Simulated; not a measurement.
# Property card for NiS

The calculation used DFT PBE, scalar-relativistic, plane waves, PAW.

Plane waves to 420 eV, a k mesh through Γ of 15×15×8 on the computed 4-atom cell and Gaussian smearing (0.10 eV); no spin polarisation.

The structure is relaxed at this level of theory with its symmetry kept.

```yaml
crystal:
  lattice:
    - [3.45051, 0.00000, 0.00000]
    - [-1.72525, 2.98823, 0.00000]
    - [0.00000, 0.00000, 5.18962]
  atoms:
    - { symbol: Ni, position: [0.00000, 0.00000, 0.01250] }
    - { symbol: Ni, position: [0.00000, 0.00000, 0.51250] }
    - { symbol: S, position: [0.33333, 0.66667, 0.26250] }
    - { symbol: S, position: [0.66667, 0.33333, 0.76250] }
```

**Question.** Formation energy from the elements' standard states (uncorrected)?

**Answer.** -0.274 eV/atom.

**Question.** Density of states at the Fermi level?

**Answer.** 1.71 states/eV per cell.

**Question.** Löwdin character within 0.5 eV of the Fermi level?

**Answer.** Ni 3d 58 %, S 3p 34 %.

**Question.** Bader charges (e)?

**Answer.** Ni (2 in the cell) 0.56, S (2 in the cell) -0.56.

A ferromagnetic start lost its moments in a first run, so spin was left out; other magnetic orders weren't tried.

Time and hardware: 3 timed runs behind this took 17 to 71 s of wall time each, on 1 to 10 threads of Arm Neoverse V1 or Intel Xeon Platinum 8259CL (Skylake/Cascade Lake), where recorded. Of these: PBE single point, 71 s on one thread. Some hosts were shared, so the times are rough. The program was a development build.
